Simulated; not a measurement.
Runs of the program on VO2. It takes space group Pnnm (No. 58, orthorhombic). Conventional cell: a = 4.479 Å, b = 4.530 Å, c = 3.038 Å, α = 90.00°, β = 90.00°, γ = 90.00°. V (site symmetry 2/m) is surrounded by 6 O at 1.91 to 1.99 Å. O (site symmetry m) has 3 V at 1.91 to 1.99 Å as nearest neighbours. The cell is a database's computed one.

| task | level | cell | smearing | pressure (GPa) | moment (μB) | relaxed volume (Å³/atom) |
| --- | --- | --- | --- | --- | --- | --- |
| relaxation of cell and atoms | revPBE+D4 | relaxed | fermi-dirac 0.05 eV | 0.0 | 2.00 | (a) |
| relaxation of cell and atoms | BLYP+D4 | relaxed | fermi-dirac 0.05 eV | 0.0 | 2.00 | 9.87 |
| single point | PBE | as given | gaussian 0.015 eV | -8.6 | 2.00 | - |
| relaxation of cell and atoms | BLYP+D3(BJ) | relaxed | fermi-dirac 0.05 eV | 0.0 | 2.00 | 9.84 |

Alike in all rows: potentials or basis built-in PAW; spin collinear, ferromagnetic start; k mesh 6 × 6 × 9; cutoff (eV) 420.

Estimate the missing entries.

(a) 9.71.

Caveats: the plane-wave basis is chosen anew once the cell has moved, so the energies of steps on either side of that aren't comparable (some runs); the PAW data sets come from PBE, with cores solved anew for the run's functional, which leaves a small shift of forces and pressure (some runs).

Wall-clock times with 6 atoms in the input: PBE single point, 13 s; BLYP+D4 cell relaxation, 90 s; revPBE+D4 cell relaxation, 90 s; BLYP+D3(BJ) cell relaxation, 91 s. They ran on 2 threads of Intel Xeon Platinum 8175M (Skylake/Cascade Lake). The times give a sense of scale, and aren't a controlled comparison. The hosts were shared, so the times are rough. The program was a development build.
